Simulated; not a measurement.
# GeO2: how the settings move a single-point run

Aim: see which settings change the result for GeO2, by how much, and at what cost.

Method: reference: DFT, r2SCAN, PAW with the program's default frozen-core files, scalar-relativistic.

## (1) The structure to begin with

The structure is trigonal, space group P3_221 (No. 154). Conventional cell: a = 4.976 Å, b = 4.976 Å, c = 5.671 Å, α = 90.00°, β = 90.00°, γ = 120.00°. Around Ge (site symmetry 2) lie 4 O at 1.75 Å. O (site symmetry 1) has 2 Ge at 1.75 Å as nearest neighbours.

Structure file:

```
Ge O
1.0
     4.97631    0.00000    0.00000
    -2.48815    4.30961    0.00000
     0.00000    0.00000    5.67088
Ge O
3 6
Direct
  0.55154 0.55154 0.50000
  0.00000 0.44846 0.83333
  0.44846 0.00000 0.16667
  0.30593 0.39511 0.74468
  0.60489 0.91083 0.41135
  0.08917 0.69407 0.07802
  0.39511 0.30593 0.25532
  0.69407 0.08917 0.92198
  0.91083 0.60489 0.58865
```

## (2) The reference run

The input, input.yaml:

```yaml
crystal:
  lattice:
    - [4.9763055378, 0.0, 0.0]
    - [-2.4881527689, 4.3096070127, 0.0]
    - [0.0, 0.0, 5.670884071]
  atoms:
    - { symbol: Ge, position: [0.55153512, 0.55153512, 0.5] }
    - { symbol: Ge, position: [0.0, 0.44846488, 0.8333333333] }
    - { symbol: Ge, position: [0.44846488, 0.0, 0.1666666667] }
    - { symbol: O, position: [0.30593489, 0.39510652, 0.74468176] }
    - { symbol: O, position: [0.60489348, 0.91082837, 0.4113484267] }
    - { symbol: O, position: [0.08917163, 0.69406511, 0.0780150933] }
    - { symbol: O, position: [0.39510652, 0.30593489, 0.25531824] }
    - { symbol: O, position: [0.69406511, 0.08917163, 0.9219849067] }
    - { symbol: O, position: [0.91082837, 0.60489348, 0.5886515733] }
kpoints:
  mp_grid: { grid: [5, 5, 4] }
  band_path:
    path:
      - [0.0, 0.0, 0.0]
      - [0.5, 0.0, 0.0]
      - [0.3333333333, 0.3333333333, 0.0]
      - [0.0, 0.0, 0.0]
      - [0.0, 0.0, 0.5]
      - [0.5, 0.0, 0.5]
      - [0.3333333333, 0.3333333333, 0.5]
      - [0.0, 0.0, 0.5]
      - [0.5, 0.0, 0.5]
    npoints: 14
scf:
  occupations: { method: fermi_dirac, width: 0.01 }
hamiltonian:
  xc: r2scan
  pseudopotentials: { kind: paw }
output:
  forces: true
  stress: true
  eigenvalues: true
  efg: { contact_densities: true }
  populations: true
  bader: true
  dos: { projected: true, de: 0.2, e_range: [-14, 8] }
  write_density: true
  write_potential: true
  elf: true
  volumetric_format: npy
```

Run with:

```
> dft run input.yaml --threads 4 --pin off --max-ram 10240MiB --backend cpu --events-out ev --progress --plain --runs-dir out
```

From the output:

```text
[...]
Basis set: ecut = 500 eV, 3063 PW (Γ), exchange–correlation on 160×160×180 points (64 copies of the dense FFT grid, shifted against one another)
[...]
k-points: 17 of 100 (time reversal used)
[...]
SCF iter   1: F=—  HF=-16320.349252 eV  |F-HF|=—  |Δ(HF+E_count)|=         —  Δρ=8.54e-3  dr2=5.10e-2  dr2_τ=4.86e-1  ethr=1.77e-3  ⟨swp⟩=6.0  Hψ=3122  notcnv=0
preconditioner: auto → Resta (q_TF=auto, 2.534 Å⁻¹)  ε∞=2.7  [insulator: Δε(μ)=4.196 eV  Ē_g=22.558 eV  σ=0.010 eV  W_gap=1.00  n_scr=28 (ndim 8)  ℏωp=29.7 eV  f_vac=0.163  D(μ)=0.00/eV (n_scr^D=0)  ε∞_Penn≈2.7]
SCF iter   2: F=—  HF=-16320.451802 eV  |F-HF|=—  |Δ(HF+E_count)|=   1.03e-1  Δρ=4.76e-3  dr2=1.43e-2  dr2_τ=1.04e-3  ethr=6.54e-5  ⟨swp⟩=3.0  Hψ=1803  notcnv=0  defer=59
[...]
SCF iter   6: F=—  HF=-16320.452341 eV  |F-HF|=—  |Δ(HF+E_count)|=   9.07e-6  Δρ=2.66e-5  dr2=8.07e-7  dr2_τ=3.43e-8  ethr=8.48e-9  ⟨swp⟩=2.0  Hψ=1165  notcnv=0  defer=59
SCF iter   7: F=-16320.452341 eV  HF=-16320.452341 eV  |F-HF|=2.36e-9  |Δ(HF+E_count)|=   3.17e-8  Δρ=5.05e-6  dr2=2.98e-8  dr2_τ=1.54e-9  ethr=1.28e-10  ⟨swp⟩=14.0  Hψ=5697  notcnv=0
[...]
SCF converged after 7 iterations
Free energy (F): -16320.452341 eV
[...]
E sigma→0 (E₀):  -16320.452341 eV
Fermi energy:    5.418877 eV
[...]
  P = ⅓ Tr σ = -0.6824 GPa (-6.824 kbar)
[...]
```

Run time: 48 s. Hardware: 4 threads of Arm Neoverse V1, shared host; peak memory 0.95 GiB.

## (3) Again, with eigensolver.kind davidson, ecutrho_ratio 12, basis.precision f64

input.yaml: that of step 2 with these lines changed.

```diff
@@ -31,2 +31,3 @@
   occupations: { method: fermi_dirac, width: 0.01 }
+  eigensolver: { kind: davidson }
 hamiltonian:
@@ -40,7 +41,4 @@
   populations: true
-  bader: true
-  dos: { projected: true, de: 0.2, e_range: [-14, 8] }
-  write_density: true
-  write_potential: true
-  elf: true
-  volumetric_format: npy
+basis:
+  ecutrho_ratio: 12
+  precision: f64
```

Run with:

```
> dft run input.yaml --threads 4 --pin off --max-ram 10240MiB --backend cpu --events-out ev --progress --plain --runs-dir out
```

What it wrote:

```text
Engine: dft
Pseudopotentials: kind: paw
Pseudopotential: Ge, paw, valence charge 14, recommended cutoff 500 eV (meta_gga)
Pseudopotential: O, paw, valence charge 6, recommended cutoff 500 eV (meta_gga)
Functional definition: r2SCAN
  parameter k0 = 0.174
  parameter k1 = 0.065
  parameter a1 = 4.9479
  exchange = r2scan_x(k0 = k0, k1 = k1, a1 = a1)
  correlation = r2scan_c
Crystal: 9 atoms, lattice volume = 121.617 Å³
Basis set: ecut = 500 eV, 3063 PW (Γ), exchange–correlation on 256×256×288 points (64 copies of the dense FFT grid, shifted against one another)
Bands: 48, of which v1, the nominal top of the filled ones, is band 39 counted from 1 (38 counted from 0)
Symmetry: 6 space group operations
Space group: P3221 (ITA 154), of the structure as read, at distance tolerance 5.0e-5 Å
k-points: 17 of 100 (time reversal used)
Non-local potential: Ge, projectors of the file, l = 0: 2, l = 1: 2, l = 2: 3, l = 3: 1
Non-local potential: O, projectors of the file, l = 0: 2, l = 1: 2, l = 2: 1
PAW form: soft (Blöchl's): semilocal exchange-correlation on the pseudo side does not see the compensation charge
PAW frozen core: Ge, regenerated for the run's functional (the file was generated under x = pbe(κ = 0.804, μ = 0.2195149727645171), c = pbe(β = 0.06672455060314922))
PAW frozen core: O, regenerated for the run's functional (the file was generated under x = pbe(κ = 0.804, μ = 0.2195149727645171), c = pbe(β = 0.06672455060314922))
PAW one-centre angular grid: Ge, 590 points (default); XC on 160 Gauss nodes
PAW one-centre angular grid: O, 302 points (default); XC on 160 Gauss nodes
Initial density: superposition of atomic densities (neutral atoms: chi_scale 0, normalization atom), corrected by the library's trained network
Initial wavefunctions: pseudopotential atomic-orbital guess
Functional: x = r2scan, c = r2scan; τ floored in thin density (d = 2e-4 eV/Å³)
SCF iter   1: F=—  HF=-16320.350410 eV  |F-HF|=—  |Δ(HF+E_count)|=         —  Δρ=8.56e-3  dr2=5.04e-2  dr2_τ=4.85e-1  ethr=1.77e-3  ⟨swp⟩=11.9  Hψ=3738  notcnv=1
preconditioner: auto → Resta (q_TF=auto, 2.534 Å⁻¹)  ε∞=2.7  [insulator: Δε(μ)=4.196 eV  Ē_g=22.561 eV  σ=0.010 eV  W_gap=1.00  n_scr=28 (ndim 8)  ℏωp=29.7 eV  f_vac=0.163  D(μ)=0.00/eV (n_scr^D=0)  ε∞_Penn≈2.7]
SCF iter   2: F=—  HF=-16320.452212 eV  |F-HF|=—  |Δ(HF+E_count)|=   1.02e-1  Δρ=4.71e-3  dr2=1.47e-2  dr2_τ=9.72e-4  ethr=6.47e-5  ⟨swp⟩=7.1  Hψ=2724  notcnv=0  defer=18
iter 3 solved again at ethr=1.59e-6 eV; its pass at ethr=1.88e-5 eV (dr2=1.24e-3 eV) is discarded
SCF iter   3: F=—  HF=-16320.452356 eV  |F-HF|=—  |Δ(HF+E_count)|=   1.44e-4  Δρ=1.59e-3  dr2=1.17e-3  dr2_τ=8.03e-5  ethr=1.59e-6  ⟨swp⟩=4.1  Hψ=3431  notcnv=0  defer=14
SCF iter   4: F=—  HF=-16320.452340 eV  |F-HF|=—  |Δ(HF+E_count)|=   1.58e-5  Δρ=2.92e-4  dr2=8.64e-5  dr2_τ=2.55e-5  ethr=1.50e-6  ⟨swp⟩=3.8  Hψ=1927  notcnv=0  defer=11
SCF iter   5: F=—  HF=-16320.452348 eV  |F-HF|=—  |Δ(HF+E_count)|=   7.61e-6  Δρ=1.05e-4  dr2=5.41e-6  dr2_τ=8.30e-7  ethr=1.11e-7  ⟨swp⟩=3.5  Hψ=1920  notcnv=0  defer=7
SCF iter   6: F=—  HF=-16320.452357 eV  |F-HF|=—  |Δ(HF+E_count)|=   8.79e-6  Δρ=1.47e-5  dr2=2.92e-7  dr2_τ=3.17e-8  ethr=6.94e-9  ⟨swp⟩=3.3  Hψ=2093  notcnv=0  defer=5
SCF iter   7: F=-16320.452357 eV  HF=-16320.452357 eV  |F-HF|=1.84e-9  |Δ(HF+E_count)|=   3.87e-9  Δρ=4.34e-6  dr2=2.52e-8  dr2_τ=8.49e-10  ethr=3.74e-10  ⟨swp⟩=3.3  Hψ=2113  notcnv=0  defer=5
SCF 1 converged in 7 iterations: F = -16320.452357 eV  dr2 = 2.52e-8
  Residual-converged pass: ⟨swp⟩=3.0  Hψ=1560  notcnv=0  max |occ|·‖R‖ = 6.6e-6 eV (tolerance 6.7e-6 eV)  dr2=2.51e-8  dr2_τ=8.71e-10  dr2_onsite=4.90e-9  max |Δocc| = 0.0e0
NSCF: frozen V_eff on 113 k-points
SCF converged after 7 iterations
Free energy (F): -16320.452357 eV
Harris-Foulkes:  -16320.452357 eV  (|F-HF|=1.84e-9)
Internal energy: -16320.452357 eV  (E = F + TS)
E sigma→0 (E₀):  -16320.452357 eV
Fermi energy:    5.418858 eV
--- Per-component energies (eV) ---
  E_band       = -750.812419
  E_kinetic    = 1391.257366
  E_local      = -10731.266101  (includes V_loc(G=0)·N_el)
  E_nonlocal   = 1568.748760
  E_hartree    = 4516.921290
  E_xc         = -642.157541
  E_vxc        = -831.814342  (∫ρ·V_xc dr)
  E_paw        = -7084.754115  (= ΣΔE_a)
  E_vpaw       = -1234.549190  (= ΣTr[D̂ρ^β])
  E_aug_tail   = -0.000040  (compensation charges beyond the density's cutoff)
  E_vtau       = 52.962611  (kinetic-family band-sum trace: ∫τ·v_τ [+ j·A + Jᵃ·Aᵃ] dr)
  E_ewald      = -5335.753033
  E_core_change = -3.448943  (= ΣΔE_core)
  E_smearing   = -0.000000  (= −TS)
  E_closure    = 0.000000  (closes the sum)
  Σ components = -16320.452357   (vs F -16320.452357, Δ=0.00e0)
--- Forces (eV/Å), atoms counted from 1 ---
  atom   1  Ge    -0.02015779    -0.03491432     0.00000000
  atom   2  Ge    -0.02015779     0.03491432     0.00000000
  atom   3  Ge     0.04031558    -0.00000000     0.00000000
  atom   4  O     -0.05070616     0.03961572    -0.04363402
  atom   5  O     -0.00895514    -0.06372068    -0.04363402
  atom   6  O      0.05966130     0.02410497    -0.04363402
  atom   7  O      0.05966130    -0.02410497     0.04363402
  atom   8  O     -0.00895514     0.06372068     0.04363402
  atom   9  O     -0.05070616    -0.03961572     0.04363402
  max |Σ_I F_I| component: 1.04e-16 eV/Å
--- Stress (GPa, compression-positive) ---
       -0.671330       0.000000       0.000000
        0.000000      -0.671330       0.000000
        0.000000       0.000000      -0.704288
  P = ⅓ Tr σ = -0.6823 GPa (-6.823 kbar)
--- Band table (eV; the first three rows and the last of 17) ---
  k-point 0: bands = ["-20.4075", "-20.4036", "-20.4036", "-20.3066", "-20.3066", "-20.0705", "-20.0705", "-20.0610", "-20.0381", "-19.9371", "-19.9211", "-19.9211", "-19.9036", "-19.9036", "-19.8754", "-16.3725", "-14.5785", "-14.5785", "-13.7766", "-13.7766", "-13.6001", "-4.6051", "-4.6051", "-1.5306", "-1.0821", "-0.9674", "-0.9674", "1.1244", "1.1244", "1.1953", "1.3834", "2.0704", "2.2430", "2.2430", "2.9577", "2.9577", "2.9934", "3.2720", "3.2720", "7.4922", "11.7733", "11.7733", "13.2577", "13.2577", "14.6481", "14.7131", "14.7145", "14.7145"]
  k-point 1: bands = ["-20.4064", "-20.4055", "-20.4027", "-20.3540", "-20.2364", "-20.0892", "-20.0728", "-20.0636", "-20.0420", "-19.9342", "-19.9320", "-19.9183", "-19.9003", "-19.8978", "-19.8777", "-16.2208", "-15.2053", "-14.0945", "-13.7681", "-13.7520", "-13.6275", "-5.3629", "-3.5395", "-1.7827", "-1.1355", "-1.1065", "-0.7179", "0.8217", "0.9684", "1.3909", "1.8557", "2.1763", "2.1848", "2.2673", "2.5732", "2.8192", "2.9529", "3.1709", "3.2418", "8.1551", "10.8074", "12.4270", "12.7038", "13.8801", "13.9812", "14.2738", "14.8436", "15.0786"]
  k-point 2: bands = ["-20.4065", "-20.4041", "-20.4041", "-20.3707", "-20.1570", "-20.1570", "-20.0731", "-20.0525", "-20.0525", "-19.9364", "-19.9269", "-19.9269", "-19.8954", "-19.8866", "-19.8866", "-15.8002", "-15.8002", "-13.9112", "-13.7587", "-13.6918", "-13.6918", "-5.6354", "-2.4721", "-2.4721", "-1.2085", "-1.2085", "-0.5557", "0.8850", "0.8850", "1.2904", "2.0719", "2.0719", "2.3083", "2.4676", "2.4676", "2.7441", "2.7441", "2.9026", "3.2275", "9.4965", "9.4965", "12.8157", "12.8157", "13.1550", "13.7315", "14.5681", "14.9854", "14.9854"]
  k-point 16: bands = ["-20.4035", "-20.3863", "-20.3788", "-20.3192", "-20.2704", "-20.1501", "-20.0633", "-20.0611", "-20.0605", "-19.9263", "-19.9186", "-19.9177", "-19.9050", "-19.9046", "-19.8919", "-15.6126", "-15.0030", "-14.6886", "-13.9447", "-13.9104", "-13.8204", "-4.3475", "-3.6977", "-2.6193", "-0.9167", "-0.7215", "-0.7071", "0.6954", "1.0250", "1.4347", "1.8801", "1.9221", "2.2538", "2.4625", "2.5906", "2.6529", "2.8727", "3.0342", "3.1995", "9.8832", "10.9967", "11.7150", "12.9688", "13.1619", "13.3940", "14.1968", "14.3472", "15.1568"]
--- Löwdin populations: 9 sites ---
  site symbol       q [e]
     0     Ge     12.3196
     1     Ge     12.3196
     2     Ge     12.3196
     3      O      6.7700
     4      O      6.7700
     5      O      6.7700
     6      O      6.7700
     7      O      6.7700
     8      O      6.7700
  spilling = 0.005401 (of n_electrons = 78.000000)
```

It took 32 s on 4 threads of Arm Neoverse V1, shared host; peak memory 1.8 GiB.

Changing the solver, numerical grids and arithmetic precision leaves the energy as it was (0.0 meV/atom).

## (4) Side by side

| run | ending | energy change | pressure (GPa) | gap (eV) | force (eV/Å) | cycles | time |
| --- | --- | --- | --- | --- | --- | --- | --- |
| reference | converged | 0 | -0.7 | 4.17 | 0.08 | 7 | 48 s |
| 1: eigensolver.kind davidson, ecutrho_ratio 12, basis.precision f64 | converged | 0.0 meV/atom | -0.7 | 4.17 | 0.08 | 7 | 32 s |

Times don't compare one to one where runs were asked for different outputs or read a saved state (see the inputs); cycles may leave out searches for a lower state.

Residual by cycle in the longest SCF loop of each run; runs are numbered as in the table. The quantity is the density residual dr2, in eV.

```csv
cycle,reference,run 1
1,0.051,0.0504
2,0.0143,0.0147
3,0.00118,0.00117
4,9.1e-5,8.6e-5
5,6.6e-6,5.4e-6
6,8.1e-7,2.9e-7
7,3.0e-8,2.5e-8
```

**Reading.** Changing the solver, numerical grids and arithmetic precision leaves the energy as it was (0.0 meV/atom).

The gaps are Kohn-Sham values of a semilocal functional, not quasiparticle or optical gaps.
